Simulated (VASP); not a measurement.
## TiAu under changes of volume

One of the cells (16.072 Å³/atom); the others are scaled copies at fixed shape and fractional positions:

```
Au Ti
1.0
     2.85890    0.00000    0.00000
    -1.42945    2.47588    0.00000
     0.00000    0.00000    4.54112
Au Ti
1 1
Direct
  0.33333 0.66667 0.50000
  0.00000 0.00000 0.00000
```

Measurements of this composition are mostly on another form, of space group No. 51.

| Property | Result |
| --- | --- |
| Program | VASP 6.6.1 |
| Functional | LDA |
| Potentials or basis | VASP PAW LDA potentials, release 64 (Au, Ti_sv) |
| Cutoff | 520 eV |
| k mesh | 8 × 8 × 6 |
| Occupations | fermi-dirac, width 0.05 eV |
| Spin | no spin polarisation |

```csv
volume (Å³/atom),energy over the lowest point (meV/atom),pressure (GPa)
15.429,14.60,7.4
15.750,3.55,3.5
16.072,0.00,-0.1
16.393,3.13,-3.2
16.715,?,?
```

Question: What does the run at 16.715 Å³/atom give?

Answer: Energy over the lowest point 12.21 meV/atom; pressure -6.0 GPa.

Worked out: A Birch-Murnaghan fit of order 2 (a polynomial in V^(-2/3)) to the other rows has its minimum at 16.08 Å³/atom with B0 = V·E''(V) = 168 GPa at fixed shape and positions, which overstates the stiffness. It gives 12.42 meV/atom at 16.715 Å³/atom, against the run's 12.21, and -dE/dV = -6.0 GPa, against -6.0.

Energies are extrapolated to zero smearing.

Cost: 5 timed runs behind this (LDA equation of state; inputs of 2 atoms) took 29 to 33 s of wall time each (median 29 s), on one MPI rank of AMD EPYC 7R43 (Zen 3). Launch command: `mpirun -np 1 vasp_std > vasp.out`. The hosts were shared with other jobs, which can slow a run.
